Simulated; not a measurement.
Set up this calculation, as the native input.

```yaml
Task: projected density of states
Functional: PBE
Potentials_or_basis: built-in PAW
Cutoff: "420 eV (not typed: the program's choice for these potentials)"
k_mesh: 9 × 9 × 5
Occupations: fermi-dirac, width 0.05 eV
Spin: no spin polarisation
Hubbard_terms: Cu d U = 8 eV
Hubbard_projectors: ortho-atomic (the default)
Double_counting: fll (the default)
```

CuO:

```
Cu O
1.0
     1.99097   -2.15355    0.00000
     1.99097    2.15355    0.00000
     0.00000    0.00000    5.15593
Cu O
2 2
Direct
  0.50000 0.00000 0.00000
  0.00000 0.50000 0.50000
  0.50000 0.50000 0.25000
  0.50000 0.50000 0.75000
```

Measurements of this composition are mostly on another form, of space group No. 15.

These files were run (other wordings do the same):

input.yaml

```yaml
crystal:
  lattice:
    - [1.990968, -2.15355, 0.0]
    - [1.990968, 2.15355, 0.0]
    - [0.0, 0.0, 5.155928]
  atoms:
    - { symbol: Cu, position: [0.5, 0.0, 0.0] }
    - { symbol: Cu, position: [0.0, 0.5, 0.5] }
    - { symbol: O, position: [0.5, 0.5, 0.25] }
    - { symbol: O, position: [0.5, 0.5, 0.75] }
hamiltonian:
  xc: pbe
  pseudopotentials: { kind: paw }
  hubbard: { sites: [{ species: Cu, l: d, u_eff: 8.0 }] }
kpoints:
  mp_grid: { grid: [9, 9, 5] }
scf:
  occupations: { method: fermi_dirac, width: 0.05 }
  n_extra_bands: 10
output:
  forces: true
  stress: true
  eigenvalues: true
  dos: { projected: true, de: 0.05, nscf_kmesh: { grid: [14, 14, 8] } }
```

Potentials or basis: built-in PAW.

The run is started by

```bash
$ dft run input.yaml --threads 2 --pin off --max-ram 5632MiB --backend cpu --events-out ev --progress --plain --runs-dir out
```

Results of the run:

The pressure is 6.2 GPa, the band gap on the k mesh is none (metal or under the smearing width) and the density of states at the Fermi level is 1.92 states/eV per cell.

Caveat: the pressure holds a Pulay correction of +0.7 GPa for the finite cutoff; the run has no spin polarisation; U without spin polarisation on a metal has little footing.

Run time: 14 s on 2 threads of Arm Neoverse V1, on a shared host, peak memory 0.56 GiB.
